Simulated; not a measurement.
The system is ZrB2.

```
Zr B
1.0
     3.17000    0.00000    0.00000
    -1.58500    2.74530    0.00000
     0.00000    0.00000    3.53300
Zr B
1 2
Direct
  0.00000 0.00000 0.00000
  0.66667 0.33333 0.50000
  0.33333 0.66667 0.50000
```

Base run:

* Program: an electronic-structure code
* Functional: r2SCAN
* Potentials or basis: all-electron LAPW, scalar-relativistic
* Cutoff: 255 eV
* Density cutoff: 1020 eV
* Basis error allowed: 0.002 eV/atom
* k mesh: 10 × 10 × 8
* Occupations: fermi-dirac, width 0.05 eV
* Spin: no spin polarisation

Its results: pressure 0.8 GPa.

Q: The run is repeated on the same cell with these changes: functional from r2SCAN to LDA. What comes out?

A: Pressure -8.8 GPa.

Not every run made on this cell is shown here.

Run times: of two timed runs behind this (inputs of 3 atoms), the shorter took 2.6 s of wall time and the longer 2.9 s, on 2 threads of AMD EPYC 9R45 (Zen 5). The hosts were shared, and the program was a development build.
